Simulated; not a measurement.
**SbAs under changes of volume**

One of the cells (26.599 Å³/atom); the others are scaled copies at fixed shape and fractional positions:

```
Sb As
1.0
     2.03271    1.17359    3.71659
    -2.03271    1.17359    3.71659
     0.00000   -2.34718    3.71659
Sb As
1 1
Direct
  0.77090 0.77090 0.77090
  0.22910 0.22910 0.22910
```

The cell is a database's computed one.

```yaml
Program: an electronic-structure code
Functional: LDA
Potentials_or_basis: built-in PAW
Cutoff: "420 eV (not typed: the program's choice for these potentials)"
k_mesh: 8 × 8 × 8
Occupations: fermi-dirac, width 0.05 eV
Spin: no spin polarisation
```

| volume (Å³/atom) | energy over the lowest point (meV/atom) | pressure (GPa) | largest force (eV/Å) |
| --- | --- | --- | --- |
| 25.003 | 0.71 | 0.9 | 0.386 |
| 25.535 | 0.00 | -0.5 | 0.246 |
| 26.067 | 3.96 | -1.9 | 0.117 |
| 26.599 | 12.10 | -3.0 | 0.002 |
| 27.131 | ? | ? | ? |
| 27.663 | 39.21 | -5.1 | 0.215 |
| 28.194 | 57.43 | -5.9 | 0.311 |

Problem. What does the run at 27.131 Å³/atom give?

Solution. Energy over the lowest point 23.98 meV/atom; pressure -4.1 GPa; largest force 0.112 eV/Å.

Worked out: A Birch-Murnaghan fit of order 3 (a polynomial in V^(-2/3)) to the other rows has its minimum at 25.34 Å³/atom with B0 = V·E''(V) = 70 GPa and B' = 4.2 at fixed shape and positions, which overstates the stiffness. It gives 23.98 meV/atom at 27.131 Å³/atom, against the run's 23.98, and -dE/dV = -4.1 GPa, against -4.1.

Energies are extrapolated to zero smearing.

Caveats: the PAW data sets come from PBE, with cores solved anew for the run's functional, which leaves a small shift of forces and pressure.

Time and hardware: 7 timed runs behind this (LDA single point; inputs of 2 atoms) took 2.2 to 2.3 s of wall time each (median 2.3 s), on 2 threads of Intel Xeon at 2.6 GHz (Ice Lake). Launch command: `dft run input.yaml --threads 2 --pin off --max-ram 5120MiB --backend cpu --events-out ev --progress --plain --runs-dir out`. The hosts were shared, and the program was a development build.
